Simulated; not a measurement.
# SnS2 (1T): relaxing cell and atoms, part 2 of 2

The task, for SnS2 (1T): 2 runs in a chain (relaxing cell and atoms).

DFT LDA, scalar-relativistic, plane waves, PAW.

### Step 3. Cell and atoms relaxed at 9.78 GPa

It takes the final geometry of step 2.

The input, input.yaml:

```yaml
crystal:
  lattice:
    - [3.6319287051, 0.0, 0.0]
    - [-1.8159643526, 3.1453425234, 0.0]
    - [0.0, 0.0, 5.6999092895]
  atoms:
    - { symbol: Sn, position: [0.0, 0.0, 0.0] }
    - { symbol: S, position: [0.3333333333, 0.6666666667, 0.2573651206] }
    - { symbol: S, position: [0.6666666667, 0.3333333333, 0.7426348794] }
scf:
  occupations: { method: gaussian, width: 0.03 }
output:
  forces: true
  stress: true
  eigenvalues: true
hamiltonian:
  xc: lda
basis:
  ecutwfc: 500
kpoints:
  mp_grid: { grid: [12, 12, 8] }
relax:
  f_tol: 0.002
  max_steps: 60
  cell: { stress_tol: 0.02, p_target: 9.78 }
```

On the command line:

```bash
$ dft run input.yaml --threads 2 --pin off --max-ram 6144MiB --backend cpu --events-out ev --progress --plain --runs-dir out
```

Standard output:

```text
Warning: RAYON_NUM_THREADS=2 ignored (pool sized by the plan → 2); use --threads N
Engine: dft, x86_64-unknown-linux-gnu
Pseudopotentials: kind: paw
Pseudopotential: Sn, paw, valence charge 14, recommended cutoff 420 eV (normal), Sn.paw
Pseudopotential: S, paw, valence charge 6, recommended cutoff 420 eV (normal), S.paw
Functional definition: SPW92
  exchange = slater_x
  correlation = pw_c
Crystal: 3 atoms, lattice volume = 65.114 Å³
Basis set: ecut = 500 eV, 1701 PW (Γ)
Bands: 17, of which v1, the nominal top of the filled ones, is band 13 counted from 1 (12 counted from 0)
Symmetry: 12 space group operations
Space group: P-3m1 (ITA 164), of the structure as read, at distance tolerance 4.0e-5 Å
k-points: 131 of 1152
Non-local potential: Sn, projectors of the file, l = 0: 2, l = 1: 2, l = 2: 2, l = 3: 2
Non-local potential: S, projectors of the file, l = 0: 2, l = 1: 2, l = 2: 2
PAW form: soft (Blöchl's): semilocal exchange-correlation on the pseudo side does not see the compensation charge
PAW frozen core: Sn, regenerated for the run's functional, and the local potential with it (the file was generated under x = pbe(κ = 0.804, μ = 0.2195149727645171), c = pbe(β = 0.06672455060314922))
PAW frozen core: S, regenerated for the run's functional, and the local potential with it (the file was generated under x = pbe(κ = 0.804, μ = 0.2195149727645171), c = pbe(β = 0.06672455060314922))
PAW one-centre angular grid: Sn, 590 points (default); XC on 64 Gauss nodes
PAW one-centre angular grid: S, 110 points (default); XC on 64 Gauss nodes
Initial density: superposition of atomic densities (neutral atoms: chi_scale 0, normalization atom), corrected by the library's trained network
Initial wavefunctions: pseudopotential atomic-orbital guess
Functional: x = slater, c = lda
SCF iter   1: F=—  HF=-7619.817523 eV  |F-HF|=—  |Δ(HF+E_count)|=         —  Δρ=7.70e-3  dr2=3.92e-2  ethr=1.77e-3  ⟨swp⟩=6.4  Hψ=13317  notcnv=0
preconditioner: auto → Resta (q_TF=auto, 2.341 Å⁻¹)  ε∞=3.2  [insulator: Δε(μ)=1.025 eV  Ē_g=15.986 eV  σ=0.030 eV  W_gap=1.00  n_scr=22 (ndim 8)  ℏωp=23.5 eV  f_vac=0.014  D(μ)=0.00/eV (n_scr^D=0)  ε∞_Penn≈3.2]
SCF iter   2: F=—  HF=-7619.805520 eV  |F-HF|=—  |Δ(HF+E_count)|=   1.20e-2  Δρ=3.52e-3  dr2=5.32e-3  ethr=1.51e-4  ⟨swp⟩=2.2  Hψ=3900  notcnv=0
SCF iter   3: F=—  HF=-7619.803900 eV  |F-HF|=—  |Δ(HF+E_count)|=   1.62e-3  Δρ=7.12e-4  dr2=2.59e-4  ethr=2.05e-5  ⟨swp⟩=2.0  Hψ=4382  notcnv=0
SCF iter   4: F=—  HF=-7619.803840 eV  |F-HF|=—  |Δ(HF+E_count)|=   6.04e-5  Δρ=2.07e-4  dr2=2.44e-5  ethr=9.98e-7  ⟨swp⟩=2.0  Hψ=3297  notcnv=0
SCF iter   5: F=—  HF=-7619.803839 eV  |F-HF|=—  |Δ(HF+E_count)|=   6.41e-7  Δρ=3.85e-5  dr2=1.23e-6  ethr=9.37e-8  ⟨swp⟩=2.4  Hψ=3885  notcnv=0
SCF iter   6: F=-7619.803839 eV  HF=-7619.803839 eV  |F-HF|=4.04e-8  |Δ(HF+E_count)|=   2.48e-7  Δρ=1.09e-5  dr2=8.16e-8  ethr=3.85e-10  ⟨swp⟩=6.4  Hψ=11532  notcnv=0
SCF 1 converged in 6 iterations: F = -7619.803839 eV  dr2 = 8.16e-8
relax step   1: F+E_penalty+E_count = -7619.80383931 eV  Δ(F+E_penalty+E_count) = +0.000e0 eV  max|allowed force component| = 5.669e-4 eV/Å  Δτ_max = 0.0000 Å  P = +0.003 GPa  Ω = 65.114 Å³  (6 SCF iters, dr2 threshold 1.00e-7 eV, accepted)
Crystal: 3 atoms, lattice volume = 56.814 Å³
Basis set: ecut = 500 eV, 1459 PW (Γ)
Initial density: handed on by an earlier stage of this run
Initial wavefunctions: those handed on with the density
iter 1 solved again at ethr=2.61e-4 eV; its pass at ethr=3.10e-3 eV (dr2=6.79e-2 eV) is discarded
SCF iter   1: F=—  HF=-7619.624942 eV  |F-HF|=—  |Δ(HF+E_count)|=         —  Δρ=8.34e-3  dr2=6.74e-2  ethr=2.61e-4  ⟨swp⟩=1.1  Hψ=15151  notcnv=0
preconditioner: auto → Resta (q_TF=auto, 2.395 Å⁻¹)  ε∞=3.3  [insulator: Δε(μ)=0.843 eV  Ē_g=16.421 eV  σ=0.030 eV  W_gap=1.00  n_scr=22 (ndim 8)  ℏωp=25.1 eV  f_vac=0.000  D(μ)=0.00/eV (n_scr^D=0)  ε∞_Penn≈3.3]
SCF iter   2: F=—  HF=-7619.605645 eV  |F-HF|=—  |Δ(HF+E_count)|=   1.93e-2  Δρ=3.92e-3  dr2=1.15e-2  ethr=2.59e-4  ⟨swp⟩=2.0  Hψ=3236  notcnv=0
SCF iter   3: F=—  HF=-7619.601739 eV  |F-HF|=—  |Δ(HF+E_count)|=   3.91e-3  Δρ=8.47e-4  dr2=5.35e-4  ethr=4.43e-5  ⟨swp⟩=2.0  Hψ=3435  notcnv=0
SCF iter   4: F=—  HF=-7619.601647 eV  |F-HF|=—  |Δ(HF+E_count)|=   9.26e-5  Δρ=2.36e-4  dr2=3.38e-5  ethr=2.06e-6  ⟨swp⟩=2.8  Hψ=3719  notcnv=0
SCF iter   5: F=—  HF=-7619.601647 eV  |F-HF|=—  |Δ(HF+E_count)|=   6.42e-7  Δρ=5.37e-5  dr2=1.51e-6  ethr=1.30e-7  ⟨swp⟩=2.7  Hψ=4062  notcnv=0
SCF iter   6: F=-7619.601648 eV  HF=-7619.601648 eV  |F-HF|=5.41e-9  |Δ(HF+E_count)|=   5.36e-7  Δρ=9.70e-6  dr2=5.27e-8  ethr=1.15e-9  ⟨swp⟩=6.9  Hψ=11152  notcnv=0
SCF 2 converged in 6 iterations: F = -7619.601648 eV  dr2 = 5.27e-8
relax step   2: F+E_penalty+E_count = -7619.60164791 eV  Δ(F+E_penalty+E_count) = +2.022e-1 eV  max|allowed force component| = 8.870e-2 eV/Å  Δτ_max = 0.1070 Å  P = +9.548 GPa  Ω = 56.814 Å³  energy of the carried Pulay correction = +7.165e-4 eV  (6 SCF iters, dr2 threshold 3.00e-7 eV, accepted)
Crystal: 3 atoms, lattice volume = 55.113 Å³
Basis set: ecut = 500 eV, 1399 PW (Γ)
iter 1 solved again at ethr=9.35e-6 eV; its pass at ethr=3.10e-3 eV (dr2=2.43e-3 eV) is discarded
SCF iter   1: F=—  HF=-7619.541328 eV  |F-HF|=—  |Δ(HF+E_count)|=         —  Δρ=2.77e-3  dr2=2.54e-3  ethr=9.35e-6  ⟨swp⟩=2.0  Hψ=16352  notcnv=0
preconditioner: auto → Resta (q_TF=auto, 2.407 Å⁻¹)  ε∞=3.4  [insulator: Δε(μ)=0.310 eV  Ē_g=16.399 eV  σ=0.030 eV  W_gap=1.00  n_scr=20 (ndim 8)  ℏωp=25.5 eV  f_vac=0.000  D(μ)=0.00/eV (n_scr^D=0)  ε∞_Penn≈3.4]
SCF iter   2: F=—  HF=-7619.540916 eV  |F-HF|=—  |Δ(HF+E_count)|=   4.12e-4  Δρ=1.49e-3  dr2=7.51e-4  ethr=9.35e-6  ⟨swp⟩=1.0  Hψ=2227  notcnv=0
SCF iter   3: F=—  HF=-7619.540828 eV  |F-HF|=—  |Δ(HF+E_count)|=   8.76e-5  Δρ=1.52e-4  dr2=1.08e-5  ethr=2.89e-6  ⟨swp⟩=2.5  Hψ=3556  notcnv=0
SCF iter   4: F=—  HF=-7619.540832 eV  |F-HF|=—  |Δ(HF+E_count)|=   3.97e-6  Δρ=3.17e-5  dr2=5.80e-7  ethr=4.14e-8  ⟨swp⟩=2.1  Hψ=3772  notcnv=0
SCF iter   5: F=-7619.540833 eV  HF=-7619.540833 eV  |F-HF|=1.14e-8  |Δ(HF+E_count)|=   2.01e-7  Δρ=7.37e-6  dr2=4.19e-8  ethr=1.15e-9  ⟨swp⟩=6.1  Hψ=10135  notcnv=0
SCF 3 converged in 5 iterations: F = -7619.540833 eV  dr2 = 4.19e-8
relax step   3: F+E_penalty+E_count = -7619.54083254 eV  Δ(F+E_penalty+E_count) = +6.082e-2 eV  max|allowed force component| = 3.378e-2 eV/Å  Δτ_max = 0.0508 Å  P = +11.305 GPa  Ω = 55.113 Å³  energy of the carried Pulay correction = +8.769e-4 eV  (5 SCF iters, dr2 threshold 3.00e-7 eV, accepted)
Crystal: 3 atoms, lattice volume = 55.559 Å³
Basis set: ecut = 500 eV, 1435 PW (Γ)
iter 1 solved again at ethr=4.58e-6 eV; its pass at ethr=3.10e-3 eV (dr2=1.19e-3 eV) is discarded
SCF iter   1: F=—  HF=-7619.576307 eV  |F-HF|=—  |Δ(HF+E_count)|=         —  Δρ=1.30e-3  dr2=1.21e-3  ethr=4.58e-6  ⟨swp⟩=2.1  Hψ=16591  notcnv=0
preconditioner: auto → Resta (q_TF=auto, 2.404 Å⁻¹)  ε∞=3.4  [insulator: Δε(μ)=0.162 eV  Ē_g=16.315 eV  σ=0.030 eV  W_gap=1.00  n_scr=20 (ndim 8)  ℏωp=25.4 eV  f_vac=0.000  D(μ)=0.00/eV (n_scr^D=0)  ε∞_Penn≈3.4]
SCF iter   2: F=—  HF=-7619.576001 eV  |F-HF|=—  |Δ(HF+E_count)|=   3.06e-4  Δρ=6.39e-4  dr2=2.12e-4  ethr=4.58e-6  ⟨swp⟩=2.0  Hψ=2729  notcnv=0
SCF iter   3: F=—  HF=-7619.575955 eV  |F-HF|=—  |Δ(HF+E_count)|=   4.58e-5  Δρ=1.28e-4  dr2=5.69e-6  ethr=8.15e-7  ⟨swp⟩=2.0  Hψ=3095  notcnv=0
SCF iter   4: F=—  HF=-7619.575955 eV  |F-HF|=—  |Δ(HF+E_count)|=   1.40e-8  Δρ=2.51e-5  dr2=4.17e-7  ethr=2.19e-8  ⟨swp⟩=2.5  Hψ=3358  notcnv=0
SCF iter   5: F=-7619.575955 eV  HF=-7619.575955 eV  |F-HF|=1.07e-8  |Δ(HF+E_count)|=   9.35e-8  Δρ=5.88e-6  dr2=1.97e-8  ethr=1.15e-9  ⟨swp⟩=6.1  Hψ=10235  notcnv=0
SCF 4 converged in 5 iterations: F = -7619.575955 eV  dr2 = 1.97e-8
relax step   4: F+E_penalty+E_count = -7619.57595498 eV  Δ(F+E_penalty+E_count) = -3.512e-2 eV  max|allowed force component| = 7.304e-2 eV/Å  Δτ_max = 0.0123 Å  P = +9.682 GPa  Ω = 55.559 Å³  energy of the carried Pulay correction = +8.354e-4 eV  (5 SCF iters, dr2 threshold 3.00e-7 eV, accepted)
Crystal: 3 atoms, lattice volume = 55.615 Å³
iter 1 solved again at ethr=5.77e-7 eV; its pass at ethr=3.10e-3 eV (dr2=1.50e-4 eV) is discarded
SCF iter   1: F=—  HF=-7619.580058 eV  |F-HF|=—  |Δ(HF+E_count)|=         —  Δρ=5.30e-4  dr2=1.75e-4  ethr=5.77e-7  ⟨swp⟩=3.0  Hψ=15269  notcnv=0
preconditioner: auto → Resta (q_TF=auto, 2.404 Å⁻¹)  ε∞=3.4  [insulator: Δε(μ)=0.198 eV  Ē_g=16.325 eV  σ=0.030 eV  W_gap=1.00  n_scr=20 (ndim 8)  ℏωp=25.4 eV  f_vac=0.000  D(μ)=0.00/eV (n_scr^D=0)  ε∞_Penn≈3.4]
SCF iter   2: F=—  HF=-7619.580009 eV  |F-HF|=—  |Δ(HF+E_count)|=   4.82e-5  Δρ=2.77e-4  dr2=4.07e-5  ethr=5.77e-7  ⟨swp⟩=2.1  Hψ=2759  notcnv=0
SCF iter   3: F=—  HF=-7619.579996 eV  |F-HF|=—  |Δ(HF+E_count)|=   1.40e-5  Δρ=4.81e-5  dr2=1.86e-6  ethr=1.57e-7  ⟨swp⟩=2.7  Hψ=3240  notcnv=0
SCF iter   4: F=-7619.579995 eV  HF=-7619.579995 eV  |F-HF|=7.62e-9  |Δ(HF+E_count)|=   4.40e-7  Δρ=1.50e-5  dr2=8.61e-8  ethr=1.15e-9  ⟨swp⟩=7.1  Hψ=11676  notcnv=0
SCF 5 converged in 4 iterations: F = -7619.579995 eV  dr2 = 8.61e-8
relax step   5: F+E_penalty+E_count = -7619.57999507 eV  Δ(F+E_penalty+E_count) = -4.040e-3 eV  max|allowed force component| = 1.367e-2 eV/Å  Δτ_max = 0.0055 Å  P = +9.805 GPa  Ω = 55.615 Å³  energy of the carried Pulay correction = +8.302e-4 eV  (4 SCF iters, dr2 threshold 3.00e-7 eV, accepted)
Crystal: 3 atoms, lattice volume = 55.598 Å³
iter 1 solved again at ethr=8.20e-9 eV; its pass at ethr=3.10e-3 eV (dr2=2.13e-6 eV) is discarded
SCF iter   1: F=—  HF=-7619.579005 eV  |F-HF|=—  |Δ(HF+E_count)|=         —  Δρ=6.79e-5  dr2=2.12e-6  ethr=8.20e-9  ⟨swp⟩=2.7  Hψ=14236  notcnv=0
preconditioner: auto → Resta (q_TF=auto, 2.404 Å⁻¹)  ε∞=3.4  [insulator: Δε(μ)=0.182 eV  Ē_g=16.325 eV  σ=0.030 eV  W_gap=1.00  n_scr=20 (ndim 8)  ℏωp=25.4 eV  f_vac=0.000  D(μ)=0.00/eV (n_scr^D=0)  ε∞_Penn≈3.4]
SCF iter   2: F=—  HF=-7619.579005 eV  |F-HF|=—  |Δ(HF+E_count)|=   5.90e-7  Δρ=3.54e-5  dr2=4.40e-7  ethr=8.16e-9  ⟨swp⟩=2.3  Hψ=3217  notcnv=0
SCF iter   3: F=—  HF=-7619.579004 eV  |F-HF|=—  |Δ(HF+E_count)|=   1.33e-7  Δρ=6.00e-6  dr2=2.16e-8  ethr=1.69e-9  ⟨swp⟩=2.7  Hψ=3173  notcnv=0
SCF iter   4: F=-7619.579004 eV  HF=-7619.579004 eV  |F-HF|=4.27e-11  |Δ(HF+E_count)|=   5.46e-9  Δρ=1.39e-6  dr2=7.81e-10  ethr=4.49e-11  ⟨swp⟩=5.0  Hψ=7797  notcnv=0
SCF 6 converged in 4 iterations: F = -7619.579004 eV  dr2 = 7.81e-10
relax step   6: F+E_penalty+E_count = -7619.57900438 eV  Δ(F+E_penalty+E_count) = +9.907e-4 eV  max|allowed force component| = 2.543e-4 eV/Å  Δτ_max = 0.0014 Å  P = +9.786 GPa  Ω = 55.598 Å³  energy of the carried Pulay correction = +8.318e-4 eV  (4 SCF iters, dr2 threshold 1.17e-8 eV, accepted)
Initial wavefunctions: pseudopotential atomic-orbital guess (no wavefunctions were taken with the density)
iter 1 solved again at ethr=5.38e-7 eV; its pass at ethr=3.10e-3 eV (dr2=1.40e-4 eV) is discarded
SCF iter   1: F=—  HF=-7619.578319 eV  |F-HF|=—  |Δ(HF+E_count)|=         —  Δρ=9.57e-5  dr2=4.03e-7  ethr=5.38e-7  ⟨swp⟩=2.4  Hψ=18373  notcnv=0
preconditioner: auto → Resta (q_TF=auto, 2.404 Å⁻¹)  ε∞=3.4  [insulator: Δε(μ)=0.183 eV  Ē_g=16.325 eV  σ=0.030 eV  W_gap=1.00  n_scr=20 (ndim 8)  ℏωp=25.4 eV  f_vac=0.000  D(μ)=0.00/eV (n_scr^D=0)  ε∞_Penn≈3.4]
SCF iter   2: F=—  HF=-7619.578320 eV  |F-HF|=—  |Δ(HF+E_count)|=   7.52e-7  Δρ=4.94e-5  dr2=1.09e-7  ethr=1.55e-9  ⟨swp⟩=2.2  Hψ=3921  notcnv=0
SCF iter   3: F=—  HF=-7619.578320 eV  |F-HF|=—  |Δ(HF+E_count)|=   2.23e-7  Δρ=4.20e-6  dr2=1.50e-9  ethr=4.19e-10  ⟨swp⟩=1.0  Hψ=2227  notcnv=0
SCF iter   4: F=—  HF=-7619.578320 eV  |F-HF|=—  |Δ(HF+E_count)|=  8.44e-10  Δρ=3.71e-7  dr2=4.15e-11  ethr=5.78e-12  ⟨swp⟩=2.7  Hψ=3907  notcnv=0
SCF iter   5: F=-7619.578320 eV  HF=-7619.578320 eV  |F-HF|=2.73e-12  |Δ(HF+E_count)|=  2.36e-11  Δρ=8.85e-8  dr2=4.77e-12  ethr=1.00e-12  ⟨swp⟩=6.1  Hψ=9561  notcnv=0
SCF 7 converged in 5 iterations: F = -7619.578320 eV  dr2 = 4.77e-12
relax step   7: F+E_penalty+E_count = -7619.57832031 eV  Δ(F+E_penalty+E_count) = +6.841e-4 eV  max|allowed force component| = 5.727e-4 eV/Å  Δτ_max = 0.0000 Å  P = +9.784 GPa  Ω = 55.598 Å³  stress off target by 5.44e-3 GPa  SCF on the basis re-selected at this cell (its energy is not comparable with the rows above)  (5 SCF iters)
basis re-selected at this cell: Δ(F+E_penalty+E_count) = +6.841e-4 eV, ΔP = -0.001 GPa vs the last step (what re-selecting the basis moved, of the pressure what is left beyond the Pulay correction that the steps carried, after the strain that the cell walked since its last selection, with what the two solves' SCF thresholds leave and, on support functions, any second-order correction that the steps lacked; it is no measure of the basis error at this ecutwfc). The dense FFT grid was sized anew with the basis: this SCF ran on 27×27×40 points, the steps before it on 27×27×45, so part of this shift can come from that change (see relax.cell in the input reference). This SCF's stress stands 5.44e-3 GPa from its target on what of the cell is left free (relax.cell.stress_tol is 2.00e-2 GPa) and its largest allowed force component is 5.73e-4 eV/Å (relax.f_tol is 2.00e-3 eV/Å): within both
SCF converged after 5 iterations
Free energy (F): -7619.578320 eV
Harris-Foulkes:  -7619.578320 eV  (|F-HF|=2.73e-12)
Internal energy: -7619.578320 eV  (E = F + TS)
E sigma→0 (E₀):  -7619.578320 eV
Fermi energy:    10.232957 eV
--- Per-component energies (eV) ---
  E_band       = -53.390838
  E_kinetic    = 408.680617
  E_local      = -1192.194580  (includes V_loc(G=0)·N_el)
  E_nonlocal   = 33.902883
  E_hartree    = 673.829483
  E_xc         = -572.705045
  E_vxc        = -276.080447  (∫ρ·V_xc dr)
  E_paw        = -5138.501353  (= ΣΔE_a)
  E_vpaw       = -375.358191  (= ΣTr[D̂ρ^β])
  E_aug_tail   = 0.000001  (compensation charges beyond the density's cutoff)
  E_ewald      = -1833.321619
  E_core_change = 0.731293  (= ΣΔE_core)
  E_smearing   = -0.000000  (= −TS)
  E_closure    = -0.000000  (closes the sum)
  Σ components = -7619.578320   (vs F -7619.578320, Δ=0.00e0)
--- Forces (eV/Å), atoms counted from 1 ---
  atom   1  Sn     0.00000000     0.00000000     0.00000000
  atom   2  S      0.00000000    -0.00000000     0.00057265
  atom   3  S     -0.00000000     0.00000000    -0.00057265
  max |Σ_I F_I| component: 6.31e-30 eV/Å
--- Stress (GPa, compression-positive) ---
        9.785436      -0.000000       0.000000
       -0.000000       9.785436      -0.000000
        0.000000       0.000000       9.782395
  P = ⅓ Tr σ = 9.7844 GPa (97.844 kbar)
--- Band table (eV; the first three rows and the last of 131) ---
  k-point 0: bands = ["-11.6609", "-11.6609", "-11.5997", "-11.5602", "-11.5602", "-5.5252", "-2.4370", "2.4391", "8.5173", "8.5173", "8.6070", "8.6070", "10.0710", "11.4500", "12.7191", "14.9638", "14.9638"]
  k-point 1: bands = ["-11.6609", "-11.6609", "-11.5994", "-11.5603", "-11.5603", "-5.4591", "-2.6410", "2.7480", "8.3964", "8.3964", "8.7615", "8.7615", "9.4934", "11.8540", "12.8004", "14.8038", "14.8038"]
  k-point 2: bands = ["-11.6609", "-11.6609", "-11.5987", "-11.5604", "-11.5604", "-5.2680", "-3.1187", "3.5359", "8.2839", "8.2839", "8.4336", "8.9584", "8.9584", "12.4154", "13.0088", "14.4585", "14.4585"]
  k-point 130: bands = ["-11.6965", "-11.6965", "-11.5621", "-11.5621", "-11.5252", "-2.3129", "-2.3129", "1.8035", "4.0703", "4.0703", "4.6088", "9.6080", "9.6080", "13.1838", "14.3645", "14.3645", "15.9174"]
--- Relaxed structure (6 steps of the walk, 6 accepted, 1 SCFs on fresh bases) ---
  F+E_penalty+E_count = -7619.57832031 eV   max|allowed force component| = 5.727e-4 eV/Å   (the final SCF, on the basis selected at the relaxed cell)
  cell:  # Å, volume = 55.5983 Å³
    - [3.5488192482406036, 2.8207024650525976e-11, -1.727929213208737e-17]
    - [-1.7744096241447296, 3.073367622401453, 8.639646066162618e-18]
    - [-2.7117932574114943e-17, -7.003581150352464e-33, 5.09757049829258]
  atoms:
    - { symbol: Sn, position: [-1.553649059849612e-34, -7.058592903355015e-35, -8.623031699215173e-19] }
    - { symbol: S, position: [0.33333333333333337, 0.6666666666666667, 0.28648090566182477] }
    - { symbol: S, position: [0.6666666666666666, 0.3333333333333334, 0.7135190943381751] }
```

It took 19 s on 2 threads of AMD EPYC 9R14 (Zen 4), shared host; peak memory 0.53 GiB.

Relaxation path:

```
step  E - E(step 1) (eV/cell)  largest force component (eV/Å)  pressure (GPa)  volume (Å³)
   1                   0.0000                          0.0006            0.00        65.11
   2                   0.2022                          0.0887            9.55        56.81
   3                   0.2630                          0.0338           11.31        55.11
   4                   0.2279                          0.0730            9.68        55.56
   5                   0.2238                          0.0137            9.80        55.61
   6                   0.2248                          0.0003            9.79        55.60
   7                   0.2255                          0.0006            9.78        55.60
```

Step 1 is the start. Step 7 repeats the geometry before it on a plane-wave basis chosen anew for that cell, so its energy need not be comparable with the rows above.

«Before» is this run's own start.

|  | before | after | change |
| --- | --- | --- | --- |
| a (Å) | 3.632 | 3.549 | -2.3 % |
| b (Å) | 3.632 | 3.549 | -2.3 % |
| c (Å) | 5.700 | 5.098 | -10.6 % |
| volume (Å³/atom) | 21.70 | 18.53 | -14.6 % |
| shortest distance (Å) | 2.559 | 2.516 | -1.7 % |
| space group (0.01 Å) | P-3m1 | P-3m1 | same |

The run keeps the 12 symmetry operations of the start, so it could not have lowered the symmetry.

### Step 4. The runs side by side

The summary covers parts 1 to 2.

| step | volume (Å³/atom) | pressure (GPa) | energy above the lowest (meV/atom) | gap on the mesh (eV) | time |
| --- | --- | --- | --- | --- | --- |
| 2 | 21.70 | 0.0 | 0.0 | 1.07 | 19 s |
| 3 | 18.53 | 9.8 | 75.2 | 0.18 | 19 s |

| quantity | value |
| --- | --- |
| relaxed cell, step 2 | a = 3.632 Å, b = 3.632 Å, c = 5.700 Å, α = 90.00°, β = 90.00°, γ = 120.00° |

Against the measured lattice constant a of SnS2, 3.6456 Å (300 K; quoted in “Relating chemical bonding to physical properties: The origin of unexpected isotropic properties in layered materials”, 2018, arxiv:1807.00599), the calculated 3.632 Å is off by -0.4 %. 1 more, off the median of the measured values, is set aside. Measured lattice constant c of SnS2: 5.8934 Å (300 K; quoted in “Chemical bonding origin of the unexpected isotropic physical properties in thermoelectric Mg3Sb2 and related materials”, 2018, pmc:6226478). This calculation gives 5.700 Å (-3.3 %). 2 values of this kind are on record (5.89 to 5.8934 Å); this one was drawn at random among those near their median, those with a stated uncertainty first. That is the cell relaxed with LDA, without thermal expansion or zero-point motion.

The gaps are Kohn-Sham values of a semilocal functional, not quasiparticle or optical gaps. Such gaps usually fall short of the measured ones.
